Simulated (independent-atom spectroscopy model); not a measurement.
**Zr₃Al: microprobe k-ratios**

Material: Zr₃Al, density 5.894 g/cm³ (from a cell in the Crystallography Open Database). Simulated microprobe data: single-scattering Monte Carlo (8000 tracks, Dirac elastic cross sections, Joy-Luo stopping), k-ratios against notional pure-element standards, absorption on the way out, no fluorescence or Coster-Kronig feeding. H to Be give no line.

Beam 5 keV at normal incidence, take-off angle 40°.

```tsv
line	mass share (%)	k-ratio	k / mass fraction	escaping fraction	mean depth (nm)
Zr Lα	91.0	0.879	0.97	0.97	40
Al Kα	9.0	0.110	1.23	0.94	45
```

Run: 0.23 s of CPU time on 1 thread of Intel(R) Xeon(R) Processor @ 2.60GHz (shared host), peak memory 0.87 GiB. The time includes the standards where they had not yet been cached.
